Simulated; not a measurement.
Cell and atoms are relaxed with the symmetry kept. Start:

```xyz
4
Lattice="3.8800 0.0000 0.0000 0.0000 3.8800 0.0000 0.0000 0.0000 3.8800" Properties=species:S:1:pos:R:3 pbc="T T T"
Nb    0.0000    0.0000    0.0000
Ru    0.0000    1.9400    1.9400
Ru    1.9400    0.0000    1.9400
Ru    1.9400    1.9400    0.0000
```

These are results of DFT PBE, scalar-relativistic, plane waves, PAW, not measurements.

Cutoff 420 eV; k points 12×12×12 on the computed 4-atom cell (Γ-centred); Gaussian smearing, width 0.10 eV; no spin polarisation.

**Question.** What does it relax to?

**Answer.** The volume rises by 0.16 Å³/atom to 14.76 Å³/atom, and the energy falls by 1.4 meV/atom. Final structure:
```cif
data_structure
_symmetry_space_group_name_H-M 'Pm-3m'
_symmetry_Int_Tables_number 221
_cell_length_a 3.8939
_cell_length_b 3.8939
_cell_length_c 3.8939
_cell_angle_alpha 90.000
_cell_angle_beta 90.000
_cell_angle_gamma 90.000
_cell_volume 59.04
loop_
_atom_site_label
_atom_site_type_symbol
_atom_site_symmetry_multiplicity
_atom_site_Wyckoff_symbol
_atom_site_fract_x
_atom_site_fract_y
_atom_site_fract_z
_atom_site_occupancy
Nb1 Nb 1 a 0.00000 0.00000 0.00000 1
Ru1 Ru 3 c 0.00000 0.50000 0.50000 1
```

Cost: 1 run of about 0.74 core-minutes, on Intel Xeon Platinum 8259CL (Skylake/Cascade Lake) (shared hosts).